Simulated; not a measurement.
# InBi (P4/nmm): a single-point run

Aim: a sound single-point run of InBi (P4/nmm). The structure is shown as the input types it.

The COD entry's cell or inner coordinates are ideal or old and differ from later refinements, so a difference from it is no clean test against experiment.

Computed with an electronic-structure code (Kohn-Sham DFT, with the functional, basis and potentials that each input names, unless a step's input says otherwise).

1 further run of the same task is left out (set aside as unsound or not needed). Runs told in other sessions of the task aren't counted.

### 1 The system as given

The structure is tetragonal, space group P4/nmm (No. 129). The conventional cell has a = 5.053 Å, b = 5.053 Å, c = 5.044 Å, α = 90.00°, β = 90.00°, γ = 90.00°. In (site symmetry -4m2) is surrounded by 4 Bi at 3.18 Å and 4 In at 3.57 Å. Bi (site symmetry 4mm) is surrounded by 4 In at 3.18 Å.

As a file:

```cif
data_structure
_symmetry_space_group_name_H-M 'P4/nmm:1'
_symmetry_Int_Tables_number 129
_cell_length_a 5.0529
_cell_length_b 5.0529
_cell_length_c 5.0441
_cell_angle_alpha 90.000
_cell_angle_beta 90.000
_cell_angle_gamma 90.000
_cell_volume 128.78
loop_
_atom_site_label
_atom_site_type_symbol
_atom_site_symmetry_multiplicity
_atom_site_Wyckoff_symbol
_atom_site_fract_x
_atom_site_fract_y
_atom_site_fract_z
_atom_site_occupancy
In1 In 2 a 0.00000 0.00000 0.00000 1
Bi1 Bi 2 c 0.00000 0.50000 0.38201 1
```

### 2 The calculation

input.yaml reads:

```yaml
crystal:
  lattice:
    - [5.0529021104, 0.0, 0.0]
    - [0.0, 5.0529021104, 0.0]
    - [0.0, 0.0, 5.0440565035]
  atoms:
    - { symbol: In, position: [0.0, 0.0, 0.0] }
    - { symbol: In, position: [0.5, 0.5, 0.0] }
    - { symbol: Bi, position: [0.0, 0.5, 0.3820111558] }
    - { symbol: Bi, position: [0.5, 0.0, 0.6179888442] }
basis:
  ecutwfc: 420
  ecutrho_ratio: 4
kpoints:
  mp_grid: { grid: [8, 8, 8] }
hamiltonian:
  xc: pbe
  hubbard: { sites: [{ species: Bi, l: p, u_eff: -5.0 }] }
scf:
  occupations: { method: gaussian, width: 0.05 }
  max_iter: 50
output:
  forces: true
  stress: true
magnetization:
  noncollinear: true
  spin_orbit: true
```

The run is started by

```bash
$ dft run input.yaml --threads 4 --pin off --max-ram 7168MiB --backend cpu --events-out ev --progress --plain --runs-dir out
```

What happens when this is run?

This run ends as converged. Convergence says nothing about whether the input makes sense.

In the input, hamiltonian.hubbard.sites is [{species: Bi, l: p, u_eff: -5.0}]. The U is negative: it rewards fractional occupations of the shell, where a positive U penalises them, and shifts its filled levels up and its empty ones down.

The test: delete hamiltonian.hubbard.sites.

Timing: of two timed runs behind this (inputs of 4 atoms), the shorter took 57 s of wall time and the longer 3.6 min, on 4 threads of Intel Xeon Platinum 8259CL (Skylake/Cascade Lake). The hosts were shared, and the program was a development build.
